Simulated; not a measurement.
The system is CrB4.

```
Cr B
1.0
    -1.43585    2.37410    2.74280
     1.43585   -2.37410    2.74280
     1.43585    2.37410   -2.74280
Cr B
1 4
Cartesian
  0.0000 0.0000 0.0000
  0.0000 0.9178 1.8876
  1.4359 1.4563 0.8552
  0.0000 0.9178 3.5980
  1.4359 1.4563 -0.8552
```

Base run:

| Property | Result |
| --- | --- |
| Program | unnamed code |
| Functional | r2SCAN |
| Potentials or basis | built-in PAW |
| Cutoff | 500 eV |
| Density cutoff | 2000 eV |
| k mesh | 8 × 8 × 8 |
| Occupations | fermi-dirac, width 0.05 eV |
| Spin | collinear spin, ferromagnetic start |
| Starting moments | [3.0, 0.0, 0.0, 0.0, 0.0] μB |
| Hubbard terms | Cr d U = 4 eV |

Its results: band gap on the k mesh none (metal or under the smearing width); pressure 12.2 GPa; net moment 1.65 μB per cell; site moments Cr +1.87; B -0.08 μB; largest force 0.785 eV/Å.

The run is repeated on the same cell with these changes: hubbard terms from Cr d U = 4 eV to Cr d U = 6 eV. What comes out?

Band gap on the k mesh none (metal or under the smearing width); pressure 21.6 GPa; net moment 2.09 μB per cell; site moments Cr +2.42; B -0.12 μB; largest force 1.066 eV/Å.

Caveats: the magnetic or orbital state may not be the lowest; a cell with one magnetic atom can't hold antiferromagnetic order, which such compounds often take; the PAW data sets come from PBE, with cores solved anew for the run's functional, which leaves a small shift of forces and pressure; the U is typed as a test and isn't derived for this compound; the density of states is complete only up to the lowest level of the last band computed; forces of over 1 eV/Å show positions far from the minimum, so gaps and moduli don't describe the material at rest (some runs).

Not every run made on this cell is shown here.

Run times: of two timed runs behind this (inputs of 5 atoms), the shorter took 34 s of wall time and the longer 38 s, on 2 threads of Arm Neoverse V2. Launch command: `dft run input.yaml --threads 2 --pin off --max-ram 5632MiB --backend cpu --events-out ev --progress --plain --runs-dir out`. The hosts were shared with other jobs. The program was a development build.
